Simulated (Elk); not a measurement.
An Elk run on Ga with settings drawn from a wide range, so not all are converged; totals and levels move with the basis, and no second program has checked them. Theory: DFT, LDA (von Barth-Hedin), all-electron APW+lo, Dirac cores, scalar-relativistic bands in Elk 11.2.3 with local patches. Elk's input is in atomic units.

Command: `OMP_NUM_THREADS=1 elk` The run took 16 s on 1 thread of Arm Neoverse N1, with other jobs on the host, peak memory 0.05 GiB.

```
tasks
  0
  110
  115
  195

xctype
  5

rgkmax
  7

gmaxvr
  12

lmaxapw
  8

lmaxo
  8

lmaxi
  4

nrmtscf
  2.5

nempty
  4

epspot
  1e-06

epsengy
  0.0001

maxscl
  100

swidth
  0.001

stype
  3

lradstp
  4

mixtype
  3

hmaxvr
  6

tforce
  .true.

sppath
  './'

avec
  -2.59857594911 2.59857594911 4.33826656258
  2.59857594911 -2.59857594911 4.33826656258
  2.59857594911 2.59857594911 -4.33826656258

atoms
  1
  'Ga.in'
  1
  0.000000000000 0.000000000000 0.000000000000   0.000 0.000 0.000

ngridk
  9 9 9
```

Muffin-tin radii in the species files: Ga 1.92 bohr.

The cell is the one relaxed in the Materials Project (mp-140), not relaxed further here; entries there can be hypothetical. The listed cell was then made from it by scaling, straining or moving an atom.

Question: What does the run give?

Answer: It converged; total energy -1941.8456 Ha, charge error 0.0094 e; sphere charges Ga 28.62 e; gap none; Ga core levels 1s 10203.2, 2s 1255.1, 2p1/2 1111.8, 2p3/2 1084.2, 3s 143.0, 3p1/2 96.6, 3p3/2 93.0 eV below the Fermi level; 14 SCF iterations.
